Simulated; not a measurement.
# AlPd under pressure: fit and missing row

AlPd, Pm-3m, a = 3.043 Å. The structure is a Materials Project entry; whether it is the stable form wasn't checked. The program: PBEsol, PAW, 420 eV, Γ-centred 14×14×14 mesh on 2 atoms, Gaussian smearing 0.10 eV; no spin polarisation. Cell and atoms are relaxed at each pressure, and no other structure is tried, so the rows at high pressure may lie past a change of phase.

| V (Å³/atom) | P (GPa) |
| --- | --- |
| ? | 40.00 |
| 12.817 | 20.00 |
| 13.374 | 9.94 |
| 13.703 | 4.98 |
| 13.923 | 2.00 |
| 14.083 | -0.01 |
| 14.254 | -2.01 |

**Question.** Take V0 = 14.083 Å³/atom, count pressures from its P0 = -0.01 GPa, fit the third-order Birch–Murnaghan form to the other rows, and predict the missing volume.

**Answer.** With the Eulerian strain f = ½[(V0/V)^(2/3) − 1] and y = (P − P0)/[3f(1 + 2f)^(5/2)], the form is the line y = B0 + 1.5 B0 (B0′ − 4) f. Rows (f, y): 0.03241, 175.9; 0.01752, 173.7; 0.00920, 172.7; 0.00382, 172.1; -0.00401, 169.6. Means f = 0.01179, y = 172.80; Σ(Δf)² = 0.0007779, ΣΔfΔy = 0.1255; the slope is their ratio. y = 170.9 + 161.3 f GPa, so B0 = 170.9 GPa and B0′ = 4 + 2 × (161.3)/(3 × 170.9) = 4.63. P = 40.00 GPa is met at f = 0.05665 (y = 180.04), so V = V0 (1 + 2f)^(−3/2) = 11.989 Å³/atom. The run gave 11.984 Å³/atom, so the fit is 0.005 Å³/atom too high, a small miss on the scale of the series. The form still works here, 91 % of the fitted range beyond its end.

Time and hardware: 7 of the runs behind this (inputs of 2 atoms) took 6.8 to 11 s of wall time each (median 8.4 s), on one thread (processor not recorded). For example: PBEsol cell relaxation, 11 s. The program was a development build.
